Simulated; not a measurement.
# SnTe: the effect of functional

SnTe:

```xyz
2
Lattice="0.0000 3.1509 3.1509 3.1509 0.0000 3.1509 3.1509 3.1509 0.0000" Properties=species:S:1:pos:R:3 pbc="T T T"
Te    3.1509    3.1509    3.1509
Sn    0.0000    0.0000    0.0000
```

Alike in all runs:

* Program: an electronic-structure code
* Task: band structure
* Potentials or basis: all-electron LAPW, scalar-relativistic
* Basis error allowed: 0.001 eV/atom
* k mesh: 7 × 7 × 7
* Occupations: fermi-dirac, width 0.05 eV
* Spin: no spin polarisation

```csv
functional,cutoff,pressure (GPa)
PBEsol,185 eV (chosen from the basis error),?
LDA,186 eV (chosen from the basis error),-1.6
r2SCAN,185 eV (chosen from the basis error),1.5
PBE,185 eV (chosen from the basis error),2.2
```

Problem. What does the run with functional PBEsol give?

Solution. Pressure -0.4 GPa.

Timing: 4 timed runs behind this (inputs of 2 atoms) took 8.4 to 13 s of wall time each, on one thread of AMD EPYC 7R43 (Zen 3) or Intel Xeon 6975P-C (Granite Rapids). The hosts were shared, and the program was a development build.
